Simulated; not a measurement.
Calculated ⁹¹Zr nuclear quadrupole resonance for ZrO2

Cell: a refined structure from the COD, atoms as given.

Space group P4_2/nmc:1 (No. 137); a = 3.5961, c = 5.1770 Å.

```
site  Wyckoff  site symmetry       x       y       z
  Zr       2a           -4m2  0.0000  0.0000  0.0000
   O       4d           2mm.  0.0000  0.5000  0.2030
```

One atom of each set is listed.

Method: Kohn–Sham DFT, PBE, plane waves and PAW, scalar-relativistic, 420 eV cutoff, Γ-centred 8×8×6 k-points, Fermi–Dirac smearing 0.02 eV.

⁹¹Zr: I = 5/2, Q = -176.0 mb (year-2017 value). Static lattice, zero field.

Task: At which frequencies do the ⁹¹Zr NQR lines lie?

Result: For I = 5/2 and η = 0 the lines are 3|C_Q|/20 and twice that; η pulls their ratio below 2.

| site | atoms | V_zz (10²¹ V/m²) | C_Q (MHz) | η | line frequencies (MHz) |
| --- | --- | --- | --- | --- | --- |
| Zr | 2 | 4.81 | -20.5 | 0.00 | 3.07, 6.14 |

An axis of threefold or higher order runs through Zr, so V_zz lies along it and η is zero.

At this cell the PBE pressure is 5 GPa, so with PBE the cell would grow if it were relaxed. Without spin–orbit coupling (the program notes it for Zr) the gradients can shift by some per cent, and by up to a factor of two, as the program warns.

Hardware: 1 thread of Intel Xeon 6975P-C (Granite Rapids) (x86_64; 16 cores open to the job, memory cap 3.0 GiB, no GPU), a shared host with a load of 0.6 a core. Wall time 5.7 s, CPU time 5.7 s, peak memory 0.49 GiB.
